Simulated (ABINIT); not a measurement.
Runs of ABINIT 10.8.3 (patched build) on Cr. It takes space group P6_3/mmc (No. 194, hexagonal). The conventional cell has a = 2.714 Å, b = 2.714 Å, c = 4.410 Å, α = 90.00°, β = 90.00°, γ = 120.00°. Cr (site symmetry -6m2) has 12 Cr at 2.71 Å as nearest neighbours. This isn't the form of Cr at room conditions, which is bcc.

```csv
level,gap on the mesh (eV),pressure (GPa),moment (μB)
PBE,none,(a),1.66
LDA,none,-38.1,0.75
BLYP,none,(b),1.17
PBEsol,none,-32.1,1.51
RPBE,none,-20.6,2.00
```

Alike in all rows: task band structure; potentials or basis JTH PAW PBE v2.0; spin collinear, ferromagnetic start; cell as given; k mesh 9 × 9 × 5; cutoff (eV) 762; smearing fermi-dirac 0.05 eV.

Problem. Estimate the missing entries.

Solution. (a) -25.3; (b) -20.0.

Caveats: the PAW data sets were made with another functional, which shifts forces and pressure a little (some runs); the pressure on the cell as given is tens of GPa (some runs).

A gap of «none» marks a metal or a gap under the smearing width.

Wall time of the runs with 2 atoms in the input: RPBE band structure, 3.7 min; LDA band structure, 3.8 min; PBE band structure, 3.9 min; PBEsol band structure, 4 min; BLYP band structure, 4.2 min. They ran on one thread of Arm Neoverse V2. This isn't a like-for-like benchmark. The hosts were shared with other jobs.
